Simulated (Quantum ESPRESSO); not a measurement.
## HgS: equation of state with PBE+D3(BJ)

Crystal: HgS.

```
Hg S
1.0
     0.00000    2.79076    2.79076
     2.79076    0.00000    2.79076
     2.79076    2.79076    0.00000
Hg S
1 1
Direct
  0.00000 0.00000 0.00000
  0.50000 0.50000 0.50000
```

Measurements of this composition are mostly on another form, of space group No. 152.

| Item | Value |
| --- | --- |
| Program | Quantum ESPRESSO 7.5 |
| Task | equation of state |
| Functional | PBE |
| Dispersion | D3(BJ) |
| Potentials or basis | PseudoDojo 0.4.1 SR PBE standard |
| Cutoff | 898 eV |
| Density cutoff | 3592 eV |
| k mesh | 8 × 8 × 8 |
| Occupations | fermi-dirac, width 0.05 eV |
| Spin | no spin polarisation |
| Mixing beta | 0.5 |
| Most SCF iterations | 120 |
| SCF threshold | 4e-10 Ry |

| Property | Result |
| --- | --- |
| Equilibrium volume | 20.73 Å³/atom |
| Bulk modulus | 76 GPa |
| Pressure derivative of the bulk modulus | 5.2 |

Energy against volume, from the lowest point:
| volume (Å³/atom) | energy (meV/atom) |
| --- | --- |
| 20.431 | 0.83 |
| 20.866 | 0.00 |
| 21.301 | 3.30 |
| 21.736 | 10.24 |
| 22.170 | 20.38 |
| 22.605 | 33.32 |
| 23.040 | 48.72 |

All runs of the series together: 2.9 min on 1 thread of Arm Neoverse V1 (shared host).

Spin-orbit coupling is left out, which matters for the levels of Hg.
